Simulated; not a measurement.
# TiSi (Amm2): further runs

Runs on TiSi. Level: PBEsol. Tasks: single point, equation of state.

Everything below comes from runs of the program. Logs are shortened: lines on timing, memory, paths and dates and some standing lists are left out, and cuts for length are marked.

**1. The crystal as given**

The structure is orthorhombic, space group Amm2 (No. 38). Conventional cell: a = 3.799 Å, b = 3.613 Å, c = 4.279 Å, α = 90.00°, β = 90.00°, γ = 90.00°. Around Ti (site symmetry mm2) lie 8 Si at 2.62 to 2.90 Å and 4 Ti at 2.80 Å. Around Si (site symmetry mm2) lie 8 Ti at 2.62 to 2.90 Å and 4 Si at 2.80 Å.

The cell comes from a database or a generator and needn't be the stable form of this composition.

**2. Single point, PBEsol, 13.80 Å³/atom (volume scaled by 0.94)**

input.yaml reads:

```yaml
crystal:
  lattice:
    - [3.7213976681, 0.0, 0.0]
    - [0.0, 1.7698152839, 2.0958058675]
    - [0.0, -1.7698152839, 2.0958058675]
  atoms:
    - { symbol: Ti, position: [0.0, 0.044836, 0.044836] }
    - { symbol: Si, position: [0.5, 0.556664, 0.556664] }
kpoints:
  mp_grid: { grid: [7, 10, 10] }
scf:
  occupations: { method: fermi_dirac, width: 0.05 }
hamiltonian:
  xc: pbesol
  pseudopotentials: { kind: all_electron, lapw: { basis_error: 0.001 } }
output:
  forces: true
  stress: true
  eigenvalues: true
```

Potentials or basis: all-electron LAPW, scalar-relativistic.

Run with:

```
> dft run input.yaml --threads 1 --pin off --max-ram 3072MiB --backend cpu --events-out ev --progress --plain --runs-dir out
```

Output:

```text
Warning: RAYON_NUM_THREADS=1 ignored (pool sized by the plan → 1); use --threads N
LAPW: plane waves up to 8.067 Å⁻¹, error target 1.0e-3 eV per atom; small_component_spin mean_spin; Si in spheres of 1.197 Å, 12 of its electrons in bands, Dirac shells []; Ti in spheres of 1.372 Å, 12 of its electrons in bands, Dirac shells [] (how accurate: hamiltonian.pseudopotentials.lapw.basis_error, Limitations)
Engine: dft, aarch64-unknown-linux-gnu
Pseudopotentials: kind: all_electron
Pseudopotential: Ti, LAPW, valence charge 12, lapw/all_electron/scalar/gaussian/Ti, Koelling and Harmon's equation, gaussian nucleus
Pseudopotential: Si, LAPW, valence charge 12, lapw/all_electron/scalar/gaussian/Si, Koelling and Harmon's equation, gaussian nucleus
Functional definition: PBEsol
  exchange = pbesol_x
  correlation = pbesol_c
Crystal: 2 atoms, lattice volume = 27.607 Å³
Basis set: ecut = 247.91504256851448 eV, 253 PW (Γ), exchange–correlation at level 2
Bands: 16, of which v1, the nominal top of the filled ones, is band 12 counted from 1 (11 counted from 0)
Symmetry: 4 space group operations
Space group: Amm2 (ITA 38), of the structure as read, at distance tolerance 3.0e-5 Å
k-points: 124 of 700 (time reversal used)
Non-local potential: Ti, projectors of the file, none
Non-local potential: Si, projectors of the file, none
Initial density: superposition of atomic densities (chi_scale 0.1, normalization cell, long waves kept (reshape's long-wave potential 0.00 eV rms))
Initial wavefunctions: plane waves of lowest kinetic energy (no species holds an atomic orbital)
Functional: x = pbesol(κ = 0.804, μ = 0.12345679012345678), c = pbesol(β = 0.046)
iter 1 solved again at ethr=8.26e-4 eV; its pass at ethr=1.00e-1 eV (dr2=1.98e-1 eV) is discarded
SCF iter   1: F=—  HF=-31086.957849 eV  |F-HF|=—  |Δ(HF+E_count)|=         —  Δρ=2.51e-2  dr2=1.98e-1  ethr=8.26e-4  ⟨swp⟩=2.6  Hψ=13996  notcnv=0
preconditioner: auto → none  [metal: Δε(μ)=0.030 eV  Ē_g=6.642 eV  σ=0.050 eV  W_gap=0.15  n_scr=6 (ndim 8)  ℏωp=20.0 eV  f_vac=0.000  D(μ)=1.19/eV (n_scr^D=6)  sad-step TF]
SCF iter   2: F=—  HF=-31086.840414 eV  |F-HF|=—  |Δ(HF+E_count)|=   1.17e-1  Δρ=1.84e-2  dr2=2.15e-1  ethr=8.26e-4  ⟨swp⟩=2.3  Hψ=6224  notcnv=0
SCF iter   3: F=—  HF=-31086.836277 eV  |F-HF|=—  |Δ(HF+E_count)|=   4.14e-3  Δρ=1.62e-2  dr2=1.54e-1  ethr=8.26e-4  ⟨swp⟩=3.0  Hψ=6934  notcnv=0  defer=1
iter 4 solved again at ethr=1.27e-5 eV; its pass at ethr=6.44e-4 eV (dr2=3.05e-3 eV) is discarded
SCF iter   4: F=—  HF=-31086.771131 eV  |F-HF|=—  |Δ(HF+E_count)|=   6.51e-2  Δρ=3.46e-3  dr2=3.04e-3  ethr=1.27e-5  ⟨swp⟩=2.0  Hψ=10204  notcnv=0
SCF iter   5: F=—  HF=-31086.770780 eV  |F-HF|=—  |Δ(HF+E_count)|=         —  Δρ=4.95e-4  dr2=1.65e-4  ethr=1.27e-5  ⟨swp⟩=2.0  Hψ=5715  notcnv=0
the basis was enlarged: its passes take 659.1 KiB over the memory plan, 1 of 1 planned eigensolver slots
SCF iter   6: F=—  HF=-31086.770710 eV  |F-HF|=—  |Δ(HF+E_count)|=   7.08e-5  Δρ=5.40e-5  dr2=7.75e-7  ethr=6.88e-7  ⟨swp⟩=2.1  Hψ=5729  notcnv=0
SCF iter   7: F=-31086.770709 eV  HF=-31086.770709 eV  |F-HF|=3.95e-8  |Δ(HF+E_count)|=   2.80e-7  Δρ=7.96e-6  dr2=3.67e-8  ethr=3.23e-9  ⟨swp⟩=3.0  Hψ=6147  notcnv=0
SCF 1 converged in 7 iterations: F = -31086.770709 eV  dr2 = 3.67e-8
SCF converged after 7 iterations
Free energy (F): -31086.770709 eV
Harris-Foulkes:  -31086.770709 eV  (|F-HF|=3.95e-8)
Internal energy: -31086.762112 eV  (E = F + TS)
E sigma→0 (E₀):  -31086.766410 eV
Entropy (-TS):   -0.008598 eV (-4.299 meV/atom)
Fermi energy:    15.258162 eV
--- Per-component energies (eV) ---
  E_band       = -780.041933
  E_kinetic    = 31329.949109
  E_xc         = -1678.565345
  E_electrostatic = -60738.145876  (all electrons and nuclei)
  E_smearing   = -0.008598  (= −TS)
  E_closure    = 0.000000  (closes the sum)
  E_atoms      = -31072.565870  (free atoms, spherical and without spin; not in F)
  Σ components = -31086.770709   (vs F -31086.770709, Δ=0.00e0)
  Basis errors (estimates in eV, not in F): energy 1.3e-4 per atom: plane waves 9.7e-5 (5.0e-5 summed), levels above the bands 1.5e-37, relativity 6.7e-9, radial functions 3.7e-5, core shells 1.2e-7; eigenvalues (radial functions only) 1.3e-6; not estimated: angular momenta, meshes, grids; target (lapw.basis_error) 1.0e-3; muffin-tin radii Si 1.197 Å, Ti 1.372 Å
--- Forces (eV/Å), atoms counted from 1 ---
  atom   1  Ti     0.00000000     0.00000000     0.06008907
  atom   2  Si     0.00000000     0.00000000    -0.06008178
  max |Σ_I F_I| component: 7.30e-6 eV/Å
--- Stress (GPa, compression-positive) ---
        6.589369       0.000000       0.000000
        0.000000       5.227576       0.000000
        0.000000       0.000000       1.920830
  P = ⅓ Tr σ = 4.5793 GPa (45.793 kbar)
--- Band table (eV; the first three rows and the last of 124) ---
  k-point 0: bands = ["-118.3164", "-74.6315", "-74.5973", "-74.5503", "-40.9874", "-17.5258", "-17.0699", "-16.9368", "3.2989", "12.7634", "13.7552", "14.1348", "17.0646", "17.8480", "18.3480", "20.8380"]
  k-point 1: bands = ["-118.3163", "-74.6317", "-74.5975", "-74.5503", "-40.9790", "-17.5174", "-17.1070", "-16.9616", "3.5100", "12.9252", "13.5796", "14.1219", "17.2755", "17.8910", "18.1067", "19.7085"]
  k-point 2: bands = ["-118.3162", "-74.6323", "-74.5979", "-74.5502", "-40.9571", "-17.4955", "-17.2512", "-16.9768", "4.1315", "13.1775", "13.1968", "13.8382", "17.6028", "17.6865", "18.1818", "18.2353"]
  k-point 123: bands = ["-118.3157", "-74.6361", "-74.6004", "-74.5497", "-40.8178", "-17.6017", "-17.5000", "-17.3979", "10.1947", "10.9963", "11.9234", "12.6874", "17.0350", "17.5980", "18.7723", "19.8122"]
```

Run time: 39 s. Hardware: 1 thread of Arm Neoverse N1, shared host; peak memory 0.34 GiB.

What came out:

```yaml
Free_energy: -31086.7707 eV
Pressure: 4.6 GPa
Largest_force: 0.060 eV/Å
Band_gap_on_the_k_mesh: none (metal or under the smearing width)
```

**3. Single point, PBEsol, 14.10 Å³/atom (volume scaled by 0.96)**

Edit input.yaml of step 2 so:

```diff
@@ -2,5 +2,5 @@
   lattice:
-    - [3.7213976681, 0.0, 0.0]
-    - [0.0, 1.7698152839, 2.0958058675]
-    - [0.0, -1.7698152839, 2.0958058675]
+    - [3.7476055574, 0.0, 0.0]
+    - [0.0, 1.7822791824, 2.11056555]
+    - [0.0, -1.7822791824, 2.11056555]
   atoms:
```

Potentials or basis: all-electron LAPW, scalar-relativistic.

Run with:

```
> dft run input.yaml --threads 1 --pin off --max-ram 3072MiB --backend cpu --events-out ev --progress --plain --runs-dir out
```

Run time: 39 s. Hardware: 1 thread of Arm Neoverse N1, shared host; peak memory 0.34 GiB.

It converged, with:

| Quantity | Value |
| --- | --- |
| Free energy | -31086.7813 eV |
| Pressure | 1.3 GPa |
| Largest force | 0.054 eV/Å |
| Band gap on the k mesh | none (metal or under the smearing width) |

**4. Single point, PBEsol, 14.39 Å³/atom (volume scaled by 0.98)**

Edit input.yaml of step 3 so:

```diff
@@ -2,5 +2,5 @@
   lattice:
-    - [3.7476055574, 0.0, 0.0]
-    - [0.0, 1.7822791824, 2.11056555]
-    - [0.0, -1.7822791824, 2.11056555]
+    - [3.7734519297, 0.0, 0.0]
+    - [0.0, 1.7945711514, 2.1251216345]
+    - [0.0, -1.7945711514, 2.1251216345]
   atoms:
```

Run with:

```
> dft run input.yaml --threads 1 --pin off --max-ram 3072MiB --backend cpu --events-out ev --progress --plain --runs-dir out
```

It took 41 s on 1 thread of Arm Neoverse N1, shared host; peak memory 0.34 GiB.

Results (log left out):

```
Free energy            : -31086.7803 eV
Pressure               : -1.8 GPa
Largest force          : 0.048 eV/Å
Band gap on the k mesh : none (metal or under the smearing width)
```

**5. Single point, PBEsol, 14.68 Å³/atom**

Edit input.yaml of step 4 so:

```diff
@@ -2,5 +2,5 @@
   lattice:
-    - [3.7734519297, 0.0, 0.0]
-    - [0.0, 1.7945711514, 2.1251216345]
-    - [0.0, -1.7945711514, 2.1251216345]
+    - [3.798949, 0.0, 0.0]
+    - [0.0, 1.806697, 2.139481]
+    - [0.0, -1.806697, 2.139481]
   atoms:
```

Run with:

```
> dft run input.yaml --threads 1 --pin off --max-ram 3072MiB --backend cpu --events-out ev --progress --plain --runs-dir out
```

Run time: 41 s. Hardware: 1 thread of Arm Neoverse N1, shared host; peak memory 0.34 GiB.

Results (log left out):

- Free energy: -31086.7688 eV
- Pressure: -4.5 GPa
- Largest force: 0.042 eV/Å
- Band gap on the k mesh: none (metal or under the smearing width)

**6. Single point, PBEsol, 14.98 Å³/atom (volume scaled by 1.02)**

Edit input.yaml of step 5 so:

```diff
@@ -2,5 +2,5 @@
   lattice:
-    - [3.798949, 0.0, 0.0]
-    - [0.0, 1.806697, 2.139481]
-    - [0.0, -1.806697, 2.139481]
+    - [3.8241083359, 0.0, 0.0]
+    - [0.0, 1.8186622295, 2.1536501613]
+    - [0.0, -1.8186622295, 2.1536501613]
   atoms:
```

Potentials or basis: all-electron LAPW, scalar-relativistic.

Run with:

```
> dft run input.yaml --threads 1 --pin off --max-ram 3072MiB --backend cpu --events-out ev --progress --plain --runs-dir out
```

It took 38 s on 1 thread of Arm Neoverse N1, shared host; peak memory 0.34 GiB.

The run converged. Its results:

```
Free energy            : -31086.7478 eV
Pressure               : -6.9 GPa
Largest force          : 0.035 eV/Å
Band gap on the k mesh : none (metal or under the smearing width)
```

**7. Single point, PBEsol, 15.27 Å³/atom (volume scaled by 1.04)**

Edit input.yaml of step 6 so:

```diff
@@ -2,5 +2,5 @@
   lattice:
-    - [3.8241083359, 0.0, 0.0]
-    - [0.0, 1.8186622295, 2.1536501613]
-    - [0.0, -1.8186622295, 2.1536501613]
+    - [3.848940904, 0.0, 0.0]
+    - [0.0, 1.8304720554, 2.1676352944]
+    - [0.0, -1.8304720554, 2.1676352944]
   atoms:
```

Run with:

```
> dft run input.yaml --threads 1 --pin off --max-ram 3072MiB --backend cpu --events-out ev --progress --plain --runs-dir out
```

Wall time 38 s (1 thread of Arm Neoverse N1, shared host); peak memory 0.34 GiB.

It converged, with:

```yaml
Free_energy: -31086.7183 eV
Pressure: -9.1 GPa
Largest_force: 0.029 eV/Å
Band_gap_on_the_k_mesh: none (metal or under the smearing width)
```

**8. Single point, PBEsol, 15.57 Å³/atom (volume scaled by 1.06)**

Edit input.yaml of step 7 so:

```diff
@@ -2,5 +2,5 @@
   lattice:
-    - [3.848940904, 0.0, 0.0]
-    - [0.0, 1.8304720554, 2.1676352944]
-    - [0.0, -1.8304720554, 2.1676352944]
+    - [3.8734571121, 0.0, 0.0]
+    - [0.0, 1.8421314274, 2.1814422609]
+    - [0.0, -1.8421314274, 2.1814422609]
   atoms:
```

Run with:

```
> dft run input.yaml --threads 1 --pin off --max-ram 3072MiB --backend cpu --events-out ev --progress --plain --runs-dir out
```

Run time: 38 s. Hardware: 1 thread of Arm Neoverse N1, shared host; peak memory 0.34 GiB.

Results (log left out):

```
Free energy            : -31086.6811 eV
Pressure               : -11.1 GPa
Largest force          : 0.024 eV/Å
Band gap on the k mesh : none (metal or under the smearing width)
```

**9. Equation of state, PBEsol**

Potentials or basis: all-electron LAPW, scalar-relativistic.

No new run: the results of the series are fitted here.

What came out:

| Quantity | Value |
| --- | --- |
| Equilibrium volume | 14.22 Å³/atom |
| Bulk modulus at fixed shape and positions | 147 GPa |
| Pressure derivative of the bulk modulus | 4.0 |

Energy against volume, from the lowest point:
```tsv
volume (Å³/atom)	energy (meV/atom)
13.803	5.30
14.097	0.00
14.391	0.50
14.684	6.26
14.978	16.76
15.272	31.52
15.566	50.12
```

Caveat: the cell was scaled at fixed shape and fractional positions, which overstates the stiffness of a crystal with free parameters, most of all of layers and chains.
